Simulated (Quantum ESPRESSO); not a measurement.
## HgS under changes of volume

One of the cells (25.047 Å³/atom); the others are scaled copies at fixed shape and fractional positions:

```
Hg S
1.0
     0.00000    2.92585    2.92585
     2.92585    0.00000    2.92585
     2.92585    2.92585    0.00000
Hg S
1 1
Direct
  0.00000 0.00000 0.00000
  0.75000 0.75000 0.75000
```

Measurements of this composition are mostly on another form, of space group No. 152.

```yaml
Program: Quantum ESPRESSO 7.5
Functional: PBE
Dispersion: D3(BJ)
Potentials_or_basis: PseudoDojo 0.4.1 SR PBE standard
Cutoff: 898 eV
Density_cutoff: 3592 eV
k_mesh: 8 × 8 × 8
Occupations: fermi-dirac, width 0.05 eV
Spin: no spin polarisation
```

```csv
volume (Å³/atom),energy over the lowest point (meV/atom),pressure (GPa)
23.544,46.50,6.9
24.045,27.80,5.1
24.546,14.35,3.5
25.047,?,?
25.548,0.92,0.9
26.049,0.00,-0.3
26.550,2.38,-1.3
```

Q: What does the run at 25.047 Å³/atom give?

A: Energy over the lowest point 5.56 meV/atom; pressure 2.1 GPa.

Worked out: A Birch-Murnaghan fit of order 3 (a polynomial in V^(-2/3)) to the other rows has its minimum at 25.93 Å³/atom with B0 = V·E''(V) = 56 GPa and B' = 4.9. It gives 5.56 meV/atom at 25.047 Å³/atom, against the run's 5.56, and -dE/dV = 2.1 GPa, against 2.1.

Energies are extrapolated to zero smearing.

Caveats: pairwise dispersion overbinds metals, which lowers pressure and volume.

Time and hardware: 6 timed runs behind this (PBE+D3(BJ) single point; inputs of 2 atoms) took 24 to 39 s of wall time each (median 36 s), on one thread of Arm Neoverse V1. Launch command: `OMP_NUM_THREADS=1 pw.x -in pw.in > pw.out`. The hosts were shared, so the times are rough.
